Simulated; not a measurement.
Input and command of a calculation (plane waves; scalar-relativistic PAW potentials unless the input names others):

```yaml
crystal:
  lattice:
    - [4.02558711, 0.0, 0.0]
    - [0.0, 4.02558711, 0.0]
    - [0.0, 0.0, 4.02558711]
  atoms:
    - { symbol: Li, position: [0.0, 0.5, 0.5] }
    - { symbol: Li, position: [0.5, 0.0, 0.5] }
    - { symbol: Li, position: [0.5, 0.5, 0.0] }
    - { symbol: Cl, position: [0.0, 0.0, 0.0] }
    - { symbol: O, position: [0.5, 0.5, 0.5] }
basis:
  ecutwfc: 420
kpoints:
  mp_grid: { grid: [9, 9, 9] }
hamiltonian:
  xc: pbe
scf:
  occupations: { method: methfessel_paxton, width: 0.01 }
  lower_state_search: light
output:
  forces: true
  eigenvalues: true
  stress: true
```

```bash
dft run input.yaml --threads 1 --pin off --max-ram 1228MiB --backend cpu --events-out ev --progress --plain --runs-dir out
```

Abridged log:
```
Basis set: ecut = 420 eV, 1309 PW (Γ), exchange–correlation on 54×54×54 points (8 copies of the dense FFT grid, shifted against one another)
Bands: 16, of which v1, the nominal top of the filled ones, is band 11 counted from 1 (10 counted from 0)
Symmetry: 48 space group operations
k-points: 35 of 729
SCF iter   1: F=—  HF=-2267.525910 eV  |F-HF|=—  |Δ(HF+E_count)|=         —  Δρ=1.77e-3  dr2=3.39e-3  ethr=1.77e-3  ⟨swp⟩=6.3  Hψ=2733  notcnv=0
SCF iter   2: F=—  HF=-2267.524954 eV  |F-HF|=—  |Δ(HF+E_count)|=   9.56e-4  S|Δr|=    0.00e0  Δρ=4.63e-4  dr2=1.12e-4  ethr=1.54e-5  ⟨swp⟩=2.3  Hψ=1191  notcnv=0  defer=35
SCF iter   3: F=—  HF=-2267.524995 eV  |F-HF|=—  |Δ(HF+E_count)|=   4.09e-5  S|Δr|=    0.00e0  Δρ=2.30e-4  dr2=1.92e-5  ethr=5.10e-7  ⟨swp⟩=2.2  Hψ=716  notcnv=0
automatic band count: iteration 3 solves 15 bands in place of 16: the levels show a gap, and the empty bands left out lie too high to hold charge; the band table lists the bands solved (type scf.n_extra_bands for more)
SCF iter   4: F=—  HF=-2267.525258 eV  |F-HF|=—  |Δ(HF+E_count)|=   2.64e-4  S|Δr|=    0.00e0  Δρ=1.05e-4  dr2=7.41e-6  ethr=8.73e-8  ⟨swp⟩=2.0  Hψ=910  notcnv=0
SCF iter   5: F=—  HF=-2267.525261 eV  |F-HF|=—  |Δ(HF+E_count)|=   3.16e-6  S|Δr|=    0.00e0  Δρ=3.53e-5  dr2=8.75e-7  ethr=3.37e-8  ⟨swp⟩=2.0  Hψ=772  notcnv=0
SCF iter   6: F=-2267.525261 eV  HF=-2267.525261 eV  |F-HF|=1.57e-10  |Δ(HF+E_count)|=   7.30e-8  S|Δr|=    0.00e0  Δρ=3.96e-6  dr2=9.07e-9  ethr=4.55e-10  ⟨swp⟩=3.0  Hψ=1930  notcnv=0
SCF 1 converged in 6 iterations: F = -2267.525261 eV  dr2 = 9.07e-9
SCF converged after 6 iterations
Stability not checked: this state was not tested for a lower state beside it, because cold or Methfessel-Paxton smearing, or corrected tetrahedra, fill the levels in a way that the test cannot read (fill_not_monotonic; see scf.lower_state_search)
Free energy (F): -2267.525261 eV
Harris-Foulkes:  -2267.525261 eV  (|F-HF|=1.57e-10)
Internal energy: -2267.525261 eV  (E = F + TS)
E sigma→0 (E₀):  -2267.525261 eV
Fermi energy:    4.442928 eV
Step filling:    the computed levels leave a gap of 4.2350 eV = 423.5 smearing widths at the electron count; against every level under it full and every level over it empty, smearing changes F+E_penalty+E_count by +0.00e0 meV and its σ→0 estimate by +0.00e0 meV
--- Forces (eV/Å), atoms counted from 1 ---
  atom   1  Li     0.00000000     0.00000000     0.00000000
  atom   2  Li     0.00000000     0.00000000     0.00000000
  atom   3  Li     0.00000000     0.00000000     0.00000000
  atom   4  Cl     0.00000000     0.00000000     0.00000000
  atom   5  O      0.00000000     0.00000000     0.00000000
--- Stress (GPa, compression-positive) ---
       -4.486285       0.000000       0.000000
        0.000000      -4.486285       0.000000
        0.000000       0.000000      -4.486285
  P = ⅓ Tr σ = -4.4863 GPa (-44.863 kbar)
```

Apart from outputs and empty bands, the input differs from a reference run on usual settings in scf.lower_state_search: not typed → "light"; kpoints.mp_grid.grid: [6, 6, 6] → [9, 9, 9]; scf.occupations.method: "gaussian" → "methfessel_paxton"; scf.occupations.width: 0.05 → 0.01. The reference, at the same geometry (not necessarily relaxed), gave pressure -4.49 GPa, largest force 0.000 eV/Å, gap on the mesh 4.22 eV. This run converged in 6 SCF iterations (reference: 6) with an energy at zero smearing within 0.01 meV/atom of the reference's, pressure -4.49 GPa, largest force 0.000 eV/Å, gap on the mesh 4.23 eV.

Time and hardware: 3 timed runs behind this (inputs of 5 atoms) needed 1.6 to 2.5 s of wall time each, on one thread (processor not recorded). The program was a development build.
